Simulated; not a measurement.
## YAu under pressure: fit and missing row

YAu, Pm-3m, a = 3.550 Å. The structure is a COD entry; whether it is the stable form wasn't checked. The program: PBEsol, PAW, 420 eV, Γ-centred 12×12×12 mesh on 2 atoms, Gaussian smearing 0.10 eV; no spin polarisation. Cell and atoms are relaxed at each pressure, and no other structure is tried, so the rows at high pressure may lie past a change of phase.

| V (Å³/atom) | P (GPa) |
| --- | --- |
| ? | 60.00 |
| 18.294 | 30.00 |
| 19.850 | 14.99 |
| 20.838 | 8.00 |
| 21.737 | 2.92 |
| 22.364 | -0.01 |
| 23.118 | -3.00 |

Problem. Take V0 = 22.364 Å³/atom, count pressures from its P0 = -0.01 GPa, fit the third-order Birch–Murnaghan form to the other rows, and predict the missing volume.

Solution. With the Eulerian strain f = ½[(V0/V)^(2/3) − 1] and y = (P − P0)/[3f(1 + 2f)^(5/2)], the form is the line y = B0 + 1.5 B0 (B0′ − 4) f. Rows (f, y): 0.07165, 99.9; 0.04137, 99.1; 0.02412, 98.4; 0.00957, 97.3; -0.01093, 96.4. Means f = 0.02716, y = 98.220; Σ(Δf)² = 0.003951, ΣΔfΔy = 0.1722; the slope is their ratio. y = 97.04 + 43.59 f GPa, so B0 = 97.0 GPa and B0′ = 4 + 2 × (43.59)/(3 × 97.04) = 4.30. P = 60.00 GPa is met at f = 0.11619 (y = 102.10), so V = V0 (1 + 2f)^(−3/2) = 16.347 Å³/atom. The run gave 16.287 Å³/atom, so the fit is 0.060 Å³/atom too high, 0.88 % of the span of the series, against an rms of 0.004 Å³/atom on the fitted rows. The row lies outside the fitted range. The points of y bend away from a line: a fourth-order term fitted to them gives P = 60.13 GPa at this row's volume (the line 61.19, the run 60.00). Also, this row ran on the mesh 14×14×14, its neighbour on 12×12×12, which can shift it a little.

The mesh isn't the same in all rows (12×12×12, 14×14×14). Spin–orbit coupling is left out, which can shift energies with elements as heavy as these.

Time and hardware: 7 of the runs behind this (inputs of 2 atoms) took 3.6 to 15 s of wall time each (median 7.8 s), on one thread of Arm Neoverse V2 or Intel Xeon 6975P-C (Granite Rapids). Of these: PBEsol cell relaxation, 12 s. Launch command of the longest: `dft run input.yaml --threads 1 --pin off --max-ram 2560MiB --backend cpu --events-out ev --progress --plain --runs-dir out`. The hosts were shared with other jobs. The program was a development build.
